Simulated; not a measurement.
Charge transition levels of the Cu on the W site in WSe2, term by term

Computed with DFT PBE+D3(BJ), scalar-relativistic, plane waves, PAW. Settings: 420 eV cutoff, 2×2×2 k-mesh, Gaussian smearing of 0.01 eV, collinear spin.

Host crystal, relaxed:

```xyz
6
Lattice="3.2790 0.0000 0.0000 -1.6395 2.8397 0.0000 0.0000 0.0000 12.7928" Properties=species:S:1:pos:R:3 pbc="T T T"
W     1.6395    0.9466    3.1984
W     0.0000    1.8932    9.5944
Se    0.0000    1.8932    4.8827
Se    1.6395    0.9466   11.2787
Se    0.0000    1.8932    1.5141
Se    1.6395    0.9466    7.9101
```

The Cu on the W site was set at (0.667, 0.333, 0.250) of the host cell, in a supercell of 42 sites (834 Å³), relaxed at fixed cell in each charge q. The host's Kohn–Sham gap is 0.87 eV and its static dielectric constant 13.2 (mean). For each charge: the supercell's free energy over the neutral one with q electrons exchanged at the valence band top, F(q) − F(0) + qE_v; the image-charge term; and the term that aligns the potential far from the defect with the host's.

Spin-orbit coupling is left out, which matters for the bands and energies of heavy elements.

```tsv
q	F(q) − F(0) + qE_v (eV)	image charge (eV)	alignment (eV)
+1	0.259	0.127	-0.467
0	0.000	0.000	0.000
-1	0.009	0.127	0.322
```

Q: Add the terms and find the levels between neighbouring charges, ε(q/q′) = [A(q′) − A(q)]/(q − q′), with and without the two corrections.

A: A(q): -0.080 eV for +1, 0.000 eV for 0, 0.458 eV for -1.
```
 level corrected (eV over E_v) uncorrected (eV)
(+1/0)                     0.08             -0.26
(0/-1)                     0.46              0.01
```

As a check, a point charge in a simple cubic cell of this volume has q²αe²/(2εL) = 0.164 q² eV (e² = 14.40 eV Å, α = 2.837, L = 9.41 Å); the shape of the real cell and the anisotropy of ε can change it somewhat. The term grows as q², so it pushes donor levels down and acceptor levels up.

Q: Which of these charges is lowest with the Fermi level at the valence band top, at mid-gap and at the conduction band bottom?

A: The line A(q) + qE_F that lies lowest gives the charge: +1 at E_F = 0.00 eV, 0 at E_F = 0.44 eV, -1 at E_F = 0.87 eV. In charge +1, 0 the cell has partly filled levels, from a carrier spread over the host's bands, a defect level that the small cell broadens into a band, or a degenerate defect level that the symmetric start can't split, so the levels beside it are doubtful. Charges beyond those computed could lie lower near the band edges.

Q: The neutral defect forms at 4.61 eV with atoms taken from and returned to the elements. What are the formation energies at those three Fermi levels, and what share of sites would hold the defect at 1200 K with E_F at mid-gap, if the host still stood at that temperature?

A: E_f = E_f(0) + A(q) + qE_F = 4.53, 4.61, 4.20 eV. In the dilute limit the share is exp(−E_f/k_BT) = exp(−4.612/0.1034) = 4.3×10⁻²⁰, leaving out degeneracy and vibrational entropy. Both elements stand at their elemental potentials, a limit that the host or competing compounds often put out of reach. The small cell and the narrow Kohn–Sham gap leave errors of tenths of an eV or more, which change the share by orders of magnitude.

Wall-clock times with 42 atoms in the input, where recorded: PBE+D3(BJ) single point, 11 s; PBE+D3(BJ) relaxation (3 runs), 2.7 to 4.1 min each. They ran on 4 threads of Intel Xeon 6975P-C (Granite Rapids). Launch command: `dft run input.yaml --threads 4 --pin off --max-ram 10240MiB --backend cpu --events-out ev --progress --plain --runs-dir out`. This isn't a like-for-like benchmark. The machines were shared with other jobs. The program was a development build.
